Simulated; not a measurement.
The system is LaAg.

```
La Ag
1.0
     3.76000    0.00000    0.00000
     0.00000    3.76000    0.00000
     0.00000    0.00000    3.76000
La Ag
1 1
Direct
  0.50000 0.50000 0.50000
  0.00000 0.00000 0.00000
```

Program: an electronic-structure code. Alike in all runs: task band structure; potentials or basis all-electron LAPW, scalar-relativistic; no spin polarisation; cell as given; smearing fermi-dirac 0.05 eV; basis error allowed 0.001 eV/atom.

**Question.** Order these runs on this cell by their pressure, lowest first.
A. level LDA; k mesh 7 × 7 × 7; cutoff (eV) 167
B. level r2SCAN; k mesh 7 × 7 × 7; cutoff (eV) 168
C. level PBEsol; k mesh 5 × 5 × 5; cutoff (eV) 168

**Answer.** A (-2.5 GPa), C (-0.2 GPa), B (2.6 GPa).

Caveats: the k mesh is thin for a metal, which can move the energy by tens of meV per atom (some runs).

Not every run made on this cell is shown here.

Timing: 3 timed runs behind this (inputs of 2 atoms) needed 6.2 to 6.5 s of wall time each, on 2 threads of various AMD EPYC and Arm Neoverse processors. The hosts were shared with other jobs. The program was a development build.
